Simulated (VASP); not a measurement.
Crystal: InP.

```
In P
1.0
     4.16811    0.00000    0.00000
    -2.08406    3.60969    0.00000
     0.00000    0.00000    6.83999
In P
2 2
Direct
  0.33333 0.66667 0.00020
  0.66667 0.33333 0.50020
  0.33333 0.66667 0.37480
  0.66667 0.33333 0.87480
```

Measurements of this composition are mostly on another form, of space group No. 216.

```yaml
Program: VASP 6.6.1
Task: single point
Functional: PBE
Potentials_or_basis: VASP PAW PBE potentials, release 64 (In_d, P)
Cutoff: 520 eV
k_mesh: 7 × 7 × 4
Occupations: fermi-dirac, width 0.05 eV
Spin: no spin polarisation
```

On this cell: pressure 1.7 GPa; largest force under 0.003 eV/Å; band gap on the k mesh 0.65 eV, direct.

The same run follows on a disturbed copy (atoms moved at random, drawn with an rms of 0.05 Å):

```
In P
1.0
     4.16811    0.00000    0.00000
    -2.08406    3.60969    0.00000
     0.00000    0.00000    6.83999
In P
2 2
Cartesian
  -0.0398 2.3966 0.0715
  2.0847 1.1648 3.4281
  0.0456 2.3995 2.5483
  2.0917 1.2468 5.9965
```

Question: What changes?

Answer: The energy moves by +15.3 meV/atom; pressure 1.8 GPa; largest force 0.922 eV/Å; band gap on the k mesh 0.56 eV, direct.

Forces in eV/Å, atoms in the order of the input:
```
In   0.372  0.366 -0.760
In   0.314  0.242  0.119
P   -0.321 -0.207  0.609
P   -0.366 -0.401  0.032
```

Stress tensor (GPa, compression positive):
```
 1.52 -0.04  0.78
-0.04  0.97  0.61
 0.78  0.61  3.04
```

Caveats: spin-orbit coupling is left out, which moves the levels of the heavy elements.

Timing: of two timed runs behind this (PBE single point; inputs of 4 atoms), the shorter took 50 s of wall time and the longer 2.7 min, on one MPI rank of AMD EPYC 9R45 (Zen 5). Launch command: `mpirun -np 1 vasp_std > vasp.out`. The hosts were shared with other jobs, which can slow a run.
